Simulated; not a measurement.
## Relaxing HfCr2

All numbers below come from an electronic-structure code, DFT PBE, scalar-relativistic, plane waves, PAW.

The start is a database structure of HfCr2, space group P6_3/mmc (No. 194).

Input of the last, converged step (default PAW datasets):

```yaml
crystal:
  lattice:
    - [5.0208776402, 0.0, 0.0]
    - [-2.5104388201, 4.3482075857, 0.0]
    - [0.0, 0.0, 8.03770566]
  atoms:
    - { symbol: Hf, position: [0.33333333, 0.66666667, 0.43977938] }
    - { symbol: Hf, position: [0.66666667, 0.33333333, 0.56022062] }
    - { symbol: Hf, position: [0.66666667, 0.33333333, 0.93977938] }
    - { symbol: Hf, position: [0.33333333, 0.66666667, 0.06022062] }
    - { symbol: Cr, position: [0.16846038, 0.33692076, 0.75] }
    - { symbol: Cr, position: [0.16846038, 0.83153962, 0.75] }
    - { symbol: Cr, position: [0.33692076, 0.16846038, 0.25] }
    - { symbol: Cr, position: [0.83153962, 0.66307924, 0.25] }
    - { symbol: Cr, position: [0.66307924, 0.83153962, 0.75] }
    - { symbol: Cr, position: [0.0, 0.0, 0.0] }
    - { symbol: Cr, position: [0.83153962, 0.16846038, 0.25] }
    - { symbol: Cr, position: [0.0, 0.0, 0.5] }
basis:
  ecutwfc: 420
kpoints:
  mp_grid: { grid: [12, 12, 6] }
hamiltonian:
  xc: pbe
scf:
  occupations: { method: gaussian, width: 0.1 }
output:
  forces: true
  stress: true
  eigenvalues: true
relax:
  adjacent_minimum: "off"
  f_tol: 0.01
  max_steps: 80
  cell: { stress_tol: 0.05 }
```

Launched as:

```bash
dft run input.yaml --threads 4 --pin off --max-ram 10240MiB --backend cpu --events-out ev --progress --plain --runs-dir out
```

The run took 86 s on 4 threads of Intel(R) Xeon(R) 6975P-C (Granite Rapids) (shared host), peak memory 1.7 GiB.

End of the output:

```
SCF converged after 7 iterations
Free energy (F): -89908.442973 eV
Harris-Foulkes:  -89908.442973 eV  (|F-HF|=5.82e-11)
Internal energy: -89908.402539 eV  (E = F + TS)
E sigma→0 (E₀):  -89908.422756 eV
Entropy (-TS):   -0.040434 eV (-3.369 meV/atom)
Fermi energy:    19.503997 eV
--- Per-component energies (eV) ---
  E_band       = -904.133491
  E_kinetic    = 4441.700087
  E_local      = -29127.455156  (includes V_loc(G=0)·N_el)
  E_nonlocal   = -4346.907561
  E_hartree    = 13427.952215
  E_xc         = -2321.945459
  E_vxc        = -2495.624776  (∫ρ·V_xc dr)
  E_paw        = -37272.163517  (= ΣΔE_a)
  E_vpaw       = 3768.246590  (= ΣTr[D̂ρ^β])
  E_aug_tail   = 0.002852  (compensation charges beyond the density's cutoff)
  E_ewald      = -34709.586000
  E_smearing   = -0.040434  (= −TS)
  E_closure    =  0.000000  (closes the sum)
  Σ components = -89908.442973   (vs F -89908.442973, Δ=0.00e0)
--- Forces (eV/Å), atoms counted from 1 ---
  atom   1  Hf     0.00000000     0.00000000    -0.00059002
  atom   2  Hf     0.00000000     0.00000000     0.00059002
  atom   3  Hf     0.00000000     0.00000000    -0.00059002
  atom   4  Hf     0.00000000     0.00000000     0.00059002
  atom   5  Cr     0.00000000    -0.00173879     0.00000000
  atom   6  Cr    -0.00150583     0.00086939     0.00000000
  atom   7  Cr    -0.00150583    -0.00086939     0.00000000
  atom   8  Cr     0.00000000     0.00173879     0.00000000
  atom   9  Cr     0.00150583     0.00086939     0.00000000
  atom  10  Cr     0.00000000     0.00000000     0.00000000
  atom  11  Cr     0.00150583    -0.00086939     0.00000000
  atom  12  Cr     0.00000000     0.00000000     0.00000000
  max |Σ_I F_I| component: 2.15e-17 eV/Å
--- Stress (GPa, compression-positive) ---
       -0.005315       0.000000       0.000000
        0.000000      -0.005315       0.000000
        0.000000       0.000000       0.022676
  P = ⅓ Tr σ = 0.0040 GPa (0.040 kbar)
--- Relaxed structure (5 steps of the walk, 5 accepted, 1 SCFs on fresh bases) ---
  F+E_penalty+E_count = -89908.44297296 eV   max|allowed force component| = 1.739e-3 eV/Å   (the final SCF, on the basis selected at the relaxed cell)
  cell:  # Å, volume = 178.6346 Å³
    - [5.045700, 0.0, 0.0]
    - [-2.522850, 4.369705, 0.0]
    - [0.0, 0.0, 8.101998]
  atoms:
    - { symbol: Hf, position: [0.333333, 0.666667, 0.439454] }
    - { symbol: Hf, position: [0.666667, 0.333333, 0.560546] }
    - { symbol: Hf, position: [0.666667, 0.333333, 0.939454] }
    - { symbol: Hf, position: [0.333333, 0.666667, 0.060546] }
    - { symbol: Cr, position: [0.168449, 0.336899, 0.750000] }
    - { symbol: Cr, position: [0.168449, 0.831551, 0.750000] }
    - { symbol: Cr, position: [0.336899, 0.168449, 0.250000] }
    - { symbol: Cr, position: [0.831551, 0.663101, 0.250000] }
    - { symbol: Cr, position: [0.663101, 0.831551, 0.750000] }
    - { symbol: Cr, position: [0.000000, 0.000000, 0.000000] }
    - { symbol: Cr, position: [0.831551, 0.168449, 0.250000] }
    - { symbol: Cr, position: [0.000000, 0.000000, 0.500000] }
```

Total energies depend on the potentials used, so only differences within one code and one set of settings carry meaning.

The result has space group P6_3/mmc (No. 194). Around Hf lie 12 Cr at 2.90–2.95 Å and 4 Hf at 3.07 Å; Cr on Wyckoff site h (6 atoms of the primitive cell) has 6 Cr at 2.50–2.55 Å and 6 Hf at 2.90–2.95 Å; Cr on Wyckoff site a (2 atoms of the primitive cell) is coordinated by 6 Cr at 2.50 Å and 6 Hf at 2.95 Å.

Against the elements it lies at -0.08 eV/atom. Formation energies are uncorrected and refer to the elements' standard structures at the same level.

The k mesh leaves about 4 meV/atom of noise in metals. Spin–orbit coupling is left out.

A structure relaxed within its symmetry needn't be a true minimum.